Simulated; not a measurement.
LiTaGeO₅: ⁷³Ge NMR of the central transition

Cell: a computed structure from the Materials Project (it need not be an observed phase), taken as it stands.

```cif
data_LiTaGeO5
_symmetry_space_group_name_H-M 'C2/c'
_symmetry_Int_Tables_number 15
_cell_length_a 7.5833
_cell_length_b 8.0775
_cell_length_c 7.4789
_cell_angle_alpha 90.000
_cell_angle_beta 119.498
_cell_angle_gamma 90.000
loop_
_atom_site_label
_atom_site_type_symbol
_atom_site_symmetry_multiplicity
_atom_site_Wyckoff_symbol
_atom_site_fract_x
_atom_site_fract_y
_atom_site_fract_z
Li Li 4 e 0.5000 0.8070 0.7500
Ta Ta 4 a 0.0000 0.0000 0.5000
Ge Ge 4 e 0.5000 0.8617 0.2500
O7 O 8 f 0.4983 0.7385 0.0570
O10 O 8 f 0.3012 0.9949 0.6506
O11 O 4 e 0.5000 0.5672 0.7500
```

One atom of each set is listed; the run and its k-mesh use a cell of 16 atoms with edges of 5.54, 5.54, 7.48 Å.

All values are calculated (DFT, PBE, plane waves and PAW, scalar-relativistic, 420 eV cutoff, Γ-centred 4×4×3 k-points, Fermi–Dirac smearing 0.02 eV), not measured.

⁷³Ge has I = 9/2 and Q = -196.0 mb (Pyykkö 2018); at 18.8 T its Larmor frequency is ν₀ = 28.0 MHz. Only the quadrupole interaction is simulated: positions count from each site's isotropic chemical shift, and J coupling is left out, as are shift anisotropy and dipolar coupling, which fast spinning averages.

(1) What does the ⁷³Ge spectrum (fast magic-angle spinning) show for each site?

## Answers

(1) 

| site | first shell | C_Q (MHz) | η | P_Q (MHz) | δ_QIS (ppm) | breadth (kHz) |
| --- | --- | --- | --- | --- | --- | --- |
| Ge | 4 O at 1.75 Å | 12.3 | 0.63 | 13.1 | -304 | 19.7 |

δ_QIS = −(ν_Q²/30ν₀²)[I(I+1) − 3/4](1 + η²/3) × 10⁶ ppm with ν_Q = 3|C_Q|/[2I(2I−1)]; it falls as 1/B₀² in ppm, and the breadth as 1/B₀ in kHz.

The broadest static pattern spans 62 kHz. The table holds for spinning faster than that; slower spinning leaves sidebands.

At this cell the PBE pressure is 6 GPa, so with PBE the cell would grow if it were relaxed. The entry's cell may itself be off. The largest force is 0.3 eV/Å, so the atoms aren't at the calculated equilibrium and relaxing them would move these values.

Run time: the run behind this (16 atoms in its input) took 16 s of wall time on one thread of Intel Xeon Platinum 8488C (Sapphire Rapids). The command was `dft run input.yaml --threads 1 --pin off --max-ram 2560MiB --backend cpu --events-out ev --progress --plain --runs-dir out`. The host was shared, and the program was a development build.
